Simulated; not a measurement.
Runs of the program on FeHO2. The structure is orthorhombic, space group Cmcm (No. 63). The conventional cell has a = 3.060 Å, b = 12.510 Å, c = 3.870 Å, α = 90.00°, β = 90.00°, γ = 90.00°. Around Fe (site symmetry m2m) lie 6 O at 1.97 to 2.13 Å. Around O (site symmetry m2m) lie 2 H at 1.35 Å. O (site symmetry m2m) has 4 Fe at 1.97 to 2.13 Å as nearest neighbours. H (site symmetry 2/m) is surrounded by 2 O at 1.35 Å. Measurements of this composition are mostly on another form, of space group No. 62.

```tsv
task	level	potentials or basis	spin	U	cell	k mesh	cutoff (eV)	smearing	hubbard projectors	points for each segment of the path	double counting	gap on the mesh (eV)	pressure (GPa)	moment (μB)	largest force (eV/Å)
single point	PBE	built-in PAW	collinear, ferromagnetic start	-	atoms moved at random, drawn with an rms of 0.05 Å	9 × 9 × 7	420	fermi-dirac 0.05 eV	-	-	-	none	-5.9	0.09	3.51
band structure	revPBE+U	built-in PAW earlier set	collinear, antiferromagnetic start	Fe d U = 3.5 eV	as given	9 × 9 × 7	1000	fermi-dirac 0.025 eV	ortho-atomic	10	fll (the default)	(a)	3.0	0.00	(b)
density of states	RPBE+D3(BJ)-ATM	built-in PAW	collinear, antiferromagnetic start	-	cell strained at random at fixed volume	7 × 7 × 5	420	cold 0.1 eV	-	-	-	none	-7.7	0.00	3.03
single point	r2SCAN+rVV10+U	built-in PAW	collinear, program default start	Fe d U = 5.3 eV	as given	9 × 9 × 7	500	gaussian 0.01 eV	ortho-atomic (the default)	-	fll (the default)	2.62	-5.4	10.00	-
```

Problem. Estimate the missing entries.

Solution. (a) 1.28; (b) 3.94.

Caveats: the PAW data sets come from PBE, with cores solved anew for the run's functional, which leaves a small shift of forces and pressure (some runs); semilocal functionals often make such compounds metallic where correlation or magnetic order opens a gap, which also shifts bond lengths (some runs); the magnetic or orbital state may not be the lowest (some runs); the starting moments weren't kept (some runs); the k mesh misses the band edges, so the gap on the mesh is wider than the one along the path (some runs); forces of over 1 eV/Å show positions far from the minimum, so gaps and moduli don't describe the material at rest (some runs); pairwise dispersion overbinds metals, which lowers pressure and volume (some runs).

A gap of «none» marks a metal or a gap under the smearing width.

Cost: 4 timed runs behind this (inputs of 8 atoms) took 48 s to 4.4 min of wall time each, on 4 threads of Arm Neoverse V1. Of these: PBE single point, 2.7 min; revPBE+U band structure, 4.4 min. Launch command: `dft run input.yaml --threads 4 --pin off --max-ram 10240MiB --backend cpu --events-out ev --progress --plain --runs-dir out`. The times give a sense of scale, and aren't a controlled comparison. The hosts were shared, so the times are rough. The program was a development build.
